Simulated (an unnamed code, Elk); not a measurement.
## YHg: levels along high-symmetry lines

```
Y Hg
1.0
     3.70624    0.00000    0.00000
     0.00000    3.70624    0.00000
     0.00000    0.00000    3.70624
Y Hg
1 1
Direct
  0.50000 0.50000 0.50000
  0.00000 0.00000 0.00000
```

Atoms are numbered in the order listed.

Structure from Materials Project entry mp-2399 (possibly hypothetical), not relaxed further.

Spin polarisation is left out, and whether a magnetic state lies lower isn't shown here.

No spin–orbit coupling, which matters for the heavy atoms here.

All numbers below come from DFT, PBE, all-electron APW+lo, Dirac cores, scalar-relativistic bands in Elk 11.2.3 with local patches.

Settings: a Γ-centred 8×8×8 k mesh, Fermi–Dirac smearing of 0.0272 eV, R·Kmax = 8 on the mean sphere radius, lmax = 10, no spin polarisation; the unnamed code's LAPW agrees with Elk's plain run of this crystal in finding no gap (where the two part, Elk's levels and gaps are left out).

Points in fractions of the reciprocal vectors of this cell: Γ (0, 0, 0), X (0, 0.5, 0), M (0.5, 0.5, 0), R (0.5, 0.5, 0.5). The path joins them by straight lines in the order Γ–X–M–Γ–R–X–R–M; legs that retrace an earlier one aren't tabulated. Energies are in eV from the Fermi level.

Metal or insulator at this level of theory?

No gap opens: metallic or semimetallic.

Tabulate bands 11 to 18, counted from the lowest band of the run, along the path.


```json
{"k (1/Å)": "0.00", "point": "Γ", "band 11": "-7.15", "band 12": "-7.15", "band 13": "-7.15", "band 14": "0.22", "band 15": "0.22", "band 16": "3.70", "band 17": "3.70", "band 18": "3.70"}
{"k (1/Å)": "0.14", "point": "", "band 11": "-7.16", "band 12": "-7.16", "band 13": "-7.15", "band 14": "0.19", "band 15": "0.21", "band 16": "3.12", "band 17": "3.12", "band 18": "3.68"}
{"k (1/Å)": "0.28", "point": "", "band 11": "-7.18", "band 12": "-7.18", "band 13": "-7.14", "band 14": "-0.07", "band 15": "0.17", "band 16": "2.41", "band 17": "2.41", "band 18": "3.23"}
{"k (1/Å)": "0.42", "point": "", "band 11": "-7.21", "band 12": "-7.13", "band 13": "-6.96", "band 14": "-0.80", "band 15": "0.11", "band 16": "1.81", "band 17": "1.81", "band 18": "3.15"}
{"k (1/Å)": "0.57", "point": "", "band 11": "-7.24", "band 12": "-7.11", "band 13": "-6.29", "band 14": "-1.87", "band 15": "0.06", "band 16": "1.37", "band 17": "1.37", "band 18": "3.52"}
{"k (1/Å)": "0.71", "point": "", "band 11": "-7.26", "band 12": "-7.10", "band 13": "-5.51", "band 14": "-2.96", "band 15": "0.02", "band 16": "1.10", "band 17": "1.10", "band 18": "3.47"}
{"k (1/Å)": "0.85", "point": "X", "band 11": "-7.26", "band 12": "-7.10", "band 13": "-4.99", "band 14": "-3.60", "band 15": "0.00", "band 16": "1.01", "band 17": "1.01", "band 18": "3.46"}
{"k (1/Å)": "0.99", "point": "", "band 11": "-7.27", "band 12": "-7.12", "band 13": "-4.98", "band 14": "-3.46", "band 15": "0.09", "band 16": "0.94", "band 17": "1.10", "band 18": "3.40"}
{"k (1/Å)": "1.13", "point": "", "band 11": "-7.22", "band 12": "-7.18", "band 13": "-4.95", "band 14": "-3.06", "band 15": "0.32", "band 16": "0.73", "band 17": "1.37", "band 18": "3.26"}
{"k (1/Å)": "1.27", "point": "", "band 11": "-7.25", "band 12": "-7.07", "band 13": "-4.88", "band 14": "-2.46", "band 15": "0.38", "band 16": "0.62", "band 17": "1.77", "band 18": "3.08"}
{"k (1/Å)": "1.41", "point": "", "band 11": "-7.33", "band 12": "-6.91", "band 13": "-4.75", "band 14": "-1.73", "band 15": "-0.04", "band 16": "0.81", "band 17": "2.22", "band 18": "2.92"}
{"k (1/Å)": "1.55", "point": "", "band 11": "-7.38", "band 12": "-6.80", "band 13": "-4.59", "band 14": "-0.99", "band 15": "-0.41", "band 16": "0.69", "band 17": "2.62", "band 18": "2.82"}
{"k (1/Å)": "1.70", "point": "M", "band 11": "-7.40", "band 12": "-6.77", "band 13": "-4.52", "band 14": "-0.57", "band 15": "-0.57", "band 16": "0.47", "band 17": "2.78", "band 18": "2.78"}
{"k (1/Å)": "1.84", "point": "", "band 11": "-7.38", "band 12": "-6.80", "band 13": "-4.60", "band 14": "-0.88", "band 15": "-0.53", "band 16": "0.71", "band 17": "2.63", "band 18": "2.80"}
{"k (1/Å)": "1.98", "point": "", "band 11": "-7.33", "band 12": "-6.90", "band 13": "-4.89", "band 14": "-1.23", "band 15": "-0.42", "band 16": "0.94", "band 17": "2.32", "band 18": "2.87"}
{"k (1/Å)": "2.12", "point": "", "band 11": "-7.26", "band 12": "-7.05", "band 13": "-5.40", "band 14": "-1.25", "band 15": "-0.28", "band 16": "0.97", "band 17": "2.02", "band 18": "2.97"}
{"k (1/Å)": "2.26", "point": "", "band 11": "-7.23", "band 12": "-7.20", "band 13": "-6.04", "band 14": "-0.91", "band 15": "-0.13", "band 16": "0.92", "band 17": "1.88", "band 18": "3.11"}
{"k (1/Å)": "2.40", "point": "", "band 11": "-7.24", "band 12": "-7.16", "band 13": "-6.67", "band 14": "-0.36", "band 15": "0.01", "band 16": "0.99", "band 17": "1.96", "band 18": "3.28"}
{"k (1/Å)": "2.54", "point": "", "band 11": "-7.20", "band 12": "-7.14", "band 13": "-7.11", "band 14": "0.04", "band 15": "0.11", "band 16": "1.49", "band 17": "2.27", "band 18": "3.45"}
{"k (1/Å)": "2.68", "point": "", "band 11": "-7.17", "band 12": "-7.17", "band 13": "-7.15", "band 14": "0.18", "band 15": "0.18", "band 16": "2.45", "band 17": "2.81", "band 18": "3.60"}
{"k (1/Å)": "2.82", "point": "", "band 11": "-7.16", "band 12": "-7.16", "band 13": "-7.15", "band 14": "0.22", "band 15": "0.22", "band 16": "3.46", "band 17": "3.49", "band 18": "3.69"}
{"k (1/Å)": "2.89", "point": "Γ", "band 11": "-7.15", "band 12": "-7.15", "band 13": "-7.15", "band 14": "0.22", "band 15": "0.22", "band 16": "3.70", "band 17": "3.70", "band 18": "3.70"}
{"k (1/Å)": "2.96", "point": "", "band 11": "-7.16", "band 12": "-7.16", "band 13": "-7.15", "band 14": "0.22", "band 15": "0.22", "band 16": "3.42", "band 17": "3.61", "band 18": "3.61"}
{"k (1/Å)": "3.10", "point": "", "band 11": "-7.17", "band 12": "-7.17", "band 13": "-7.14", "band 14": "0.19", "band 15": "0.19", "band 16": "2.38", "band 17": "3.17", "band 18": "3.17"}
{"k (1/Å)": "3.24", "point": "", "band 11": "-7.20", "band 12": "-7.20", "band 13": "-7.08", "band 14": "0.16", "band 15": "0.16", "band 16": "1.44", "band 17": "2.65", "band 18": "2.65"}
{"k (1/Å)": "3.38", "point": "", "band 11": "-7.25", "band 12": "-7.25", "band 13": "-6.73", "band 14": "0.11", "band 15": "0.11", "band 16": "0.81", "band 17": "2.16", "band 18": "2.16"}
{"k (1/Å)": "3.52", "point": "", "band 11": "-7.29", "band 12": "-7.29", "band 13": "-6.18", "band 14": "-0.01", "band 15": "-0.01", "band 16": "0.58", "band 17": "1.85", "band 18": "1.85"}
{"k (1/Å)": "3.66", "point": "", "band 11": "-7.22", "band 12": "-7.22", "band 13": "-5.58", "band 14": "-0.31", "band 15": "-0.31", "band 16": "0.73", "band 17": "1.87", "band 18": "1.87"}
{"k (1/Å)": "3.80", "point": "", "band 11": "-7.08", "band 12": "-7.08", "band 13": "-4.97", "band 14": "-0.76", "band 15": "-0.76", "band 16": "1.14", "band 17": "2.20", "band 18": "2.20"}
{"k (1/Å)": "3.94", "point": "", "band 11": "-6.96", "band 12": "-6.96", "band 13": "-4.34", "band 14": "-1.22", "band 15": "-1.22", "band 16": "1.21", "band 17": "2.75", "band 18": "2.75"}
{"k (1/Å)": "4.08", "point": "", "band 11": "-6.85", "band 12": "-6.85", "band 13": "-3.66", "band 14": "-1.61", "band 15": "-1.61", "band 16": "0.30", "band 17": "3.42", "band 18": "3.42"}
{"k (1/Å)": "4.22", "point": "", "band 11": "-6.78", "band 12": "-6.78", "band 13": "-2.88", "band 14": "-1.87", "band 15": "-1.87", "band 16": "-0.87", "band 17": "4.17", "band 18": "4.17"}
{"k (1/Å)": "4.36", "point": "R", "band 11": "-6.75", "band 12": "-6.75", "band 13": "-1.96", "band 14": "-1.96", "band 15": "-1.96", "band 16": "-1.94", "band 17": "4.74", "band 18": "4.74"}
{"k (1/Å)": "4.50", "point": "", "band 11": "-6.79", "band 12": "-6.77", "band 13": "-2.88", "band 14": "-1.89", "band 15": "-1.85", "band 16": "-0.85", "band 17": "4.01", "band 18": "4.24"}
{"k (1/Å)": "4.64", "point": "", "band 11": "-6.90", "band 12": "-6.81", "band 13": "-3.62", "band 14": "-1.74", "band 15": "-1.56", "band 16": "0.40", "band 17": "3.15", "band 18": "3.37"}
{"k (1/Å)": "4.79", "point": "", "band 11": "-7.04", "band 12": "-6.89", "band 13": "-4.18", "band 14": "-1.65", "band 15": "-1.13", "band 16": "1.73", "band 17": "2.35", "band 18": "2.69"}
{"k (1/Å)": "4.93", "point": "", "band 11": "-7.19", "band 12": "-6.99", "band 13": "-4.56", "band 14": "-1.83", "band 15": "-0.62", "band 16": "1.64", "band 17": "2.46", "band 18": "2.70"}
{"k (1/Å)": "5.07", "point": "", "band 11": "-7.30", "band 12": "-7.10", "band 13": "-4.79", "band 14": "-2.28", "band 15": "-0.08", "band 16": "1.02", "band 17": "2.31", "band 18": "2.66"}
{"k (1/Å)": "5.21", "point": "", "band 11": "-7.24", "band 12": "-7.19", "band 13": "-4.92", "band 14": "-2.82", "band 15": "0.41", "band 16": "0.54", "band 17": "1.74", "band 18": "3.03"}
{"k (1/Å)": "5.35", "point": "", "band 11": "-7.29", "band 12": "-7.14", "band 13": "-4.97", "band 14": "-3.29", "band 15": "0.20", "band 16": "0.78", "band 17": "1.29", "band 18": "3.31"}
{"k (1/Å)": "5.49", "point": "", "band 11": "-7.27", "band 12": "-7.10", "band 13": "-4.98", "band 14": "-3.56", "band 15": "0.02", "band 16": "0.98", "band 17": "1.04", "band 18": "3.44"}
{"k (1/Å)": "5.56", "point": "X", "band 11": "-7.26", "band 12": "-7.10", "band 13": "-4.99", "band 14": "-3.60", "band 15": "0.00", "band 16": "1.01", "band 17": "1.01", "band 18": "3.46"}
{"k (1/Å)": "6.76", "point": "R", "band 11": "-6.75", "band 12": "-6.75", "band 13": "-1.96", "band 14": "-1.96", "band 15": "-1.96", "band 16": "-1.94", "band 17": "4.74", "band 18": "4.74"}
{"k (1/Å)": "6.89", "point": "", "band 11": "-6.80", "band 12": "-6.75", "band 13": "-2.80", "band 14": "-1.90", "band 15": "-1.90", "band 16": "-0.93", "band 17": "3.88", "band 18": "4.74"}
{"k (1/Å)": "7.02", "point": "", "band 11": "-6.93", "band 12": "-6.75", "band 13": "-3.45", "band 14": "-1.72", "band 15": "-1.72", "band 16": "0.24", "band 17": "2.84", "band 18": "4.65"}
{"k (1/Å)": "7.15", "point": "", "band 11": "-7.12", "band 12": "-6.76", "band 13": "-3.93", "band 14": "-1.45", "band 15": "-1.45", "band 16": "1.52", "band 17": "1.93", "band 18": "4.10"}
{"k (1/Å)": "7.28", "point": "", "band 11": "-7.32", "band 12": "-6.76", "band 13": "-4.24", "band 14": "-1.13", "band 15": "-1.13", "band 16": "1.22", "band 17": "2.85", "band 18": "3.56"}
{"k (1/Å)": "7.41", "point": "", "band 11": "-7.41", "band 12": "-6.76", "band 13": "-4.42", "band 14": "-0.81", "band 15": "-0.81", "band 16": "0.74", "band 17": "3.09", "band 18": "3.09"}
{"k (1/Å)": "7.54", "point": "", "band 11": "-7.40", "band 12": "-6.77", "band 13": "-4.51", "band 14": "-0.60", "band 15": "-0.60", "band 16": "0.50", "band 17": "2.81", "band 18": "2.81"}
{"k (1/Å)": "7.61", "point": "M", "band 11": "-7.40", "band 12": "-6.77", "band 13": "-4.52", "band 14": "-0.57", "band 15": "-0.57", "band 16": "0.47", "band 17": "2.78", "band 18": "2.78"}
```

Wall time with 2 atoms in the input: unnamed code, 15 s on one thread (processor not recorded). Some hosts were shared, and the unnamed code was a development build.
